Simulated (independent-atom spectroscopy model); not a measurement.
## Photoelectron survey of HfSi₂

Material: HfSi₂, density 8.002 g/cm³ (from a cell in the Crystallography Open Database). Peak areas are calculated for a homogeneous solid (computed cross sections, dipole angular factors, TPP-2M paths, tabulated binding energies of the elements, no chemical shifts). The TPP-2M gap parameter is set to 0, which shortens the paths if the solid is an insulator. Listed are full shells bound by more than 14 eV, with kinetic energy above 150 eV and area above 1 % of the strongest (a doublet is listed only if both partners pass the cuts on binding and kinetic energy, and then whole if its stronger partner passes 1 %); Auger lines and the 2s levels of N, O and F are left out, and shallow levels are bands in real solids.

Input settings:

```yaml
task: "xps"
elements: ["Hf", "Si"]
counts: [1, 2]
density: 8.002   # g/cm^3
photon_energy: 1486.7   # eV
source_analyser_angle: 54.7   # deg
valence_electrons: 12
tpp_gap_parameter: 0.0   # eV
```

Conditions: photon energy 1486.7 eV, 54.7° between source and analyser.

```csv
binding energy (eV),assignment,relative intensity
14.2,Hf 4f7/2,52.4
15.9,Hf 4f5/2,41.3
29.9,Hf 5p3/2,8.7
38.0,Hf 5p1/2,4.0
64.2,Hf 5s,4.2
99.2,Si 2p3/2,12.9
99.8,Si 2p1/2,6.6
149.7,Si 2s,22.4
211.5,Hf 4d5/2,100.0
220.0,Hf 4d3/2,68.8
380.7,Hf 4p3/2,50.1
438.2,Hf 4p1/2,20.2
538.0,Hf 4s,16.3
```

Question: How do the shares of the listed intensity compare with the atomic fractions?

Answer: Hf: 89.7 % of the intensity, 33.3 % of the atoms; Si: 10.3 % of the intensity, 66.7 % of the atoms. Subshell cross sections and mean free paths differ from peak to peak.
